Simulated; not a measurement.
Does Al3GaAs4 in P-43m form from AlAs and GaAs?

Plane-wave DFT with scalar-relativistic PAW potentials, cutoff 420 eV, Γ-centred meshes chosen by cell and gap, Gaussian smearing with energies taken to zero width. Every cell was relaxed (cell and atoms) in a run of its own, within the symmetry of its start. Functional: PBEsol.

The ternary relaxed to P-43m, 8 atoms in the computed cell, a = 5.671 Å; sites (symmetry × multiplicity) Al -42.m × 3, Ga -43m × 1, As .3m × 4.

Total energies hold large constants for each element; a whole number of eV per atom of each element is taken off below, which cancels in a balanced reaction.

```csv
compound,lowest structure computed,structures tried,V (Å³/atom),gap on mesh (eV),"E (eV per formula unit, common shift removed)"
Al3GaAs4,P-43m,1,22.80,1.06,-2.1653
AlAs,F-43m,2,22.86,1.34,-0.4421
GaAs,F-43m,2,22.64,0.43,-0.8589
```

Q: Balance the reaction and work out its energy at 0 K.

A: The balance is 3 AlAs + GaAs → Al3GaAs4. ΔE = 0.020 eV per formula unit, 2.5 meV/atom, and the volume changes by 0.0 %. This form of the ternary lies above these binaries, so at 0 K it is at best metastable, by at least this much: a few tens of meV per atom are within reach of entropy at synthesis temperatures (k_BT is 86 meV at 1000 K), though mixing entropy favours a disordered solid solution, not this ordered cell. Against the elements it is bound by 0.40 eV/atom, many times the size of this reaction energy: the binaries together are bound more strongly still, and stability is decided by the small difference. A lower form of a binary that wasn't tried would raise the value, and a lower form of the ternary would lower it.

Timing: 6 timed runs behind this needed 0.42 to 12 s of wall time each (median 5.5 s), on 4 threads of various AMD EPYC and Intel Xeon processors (where recorded). Launch command of the longest: `dft run input.yaml --threads 4 --pin off --max-ram 12288MiB --backend cpu --events-out ev --progress --plain --runs-dir out`. Some hosts were shared, and the program was a development build.
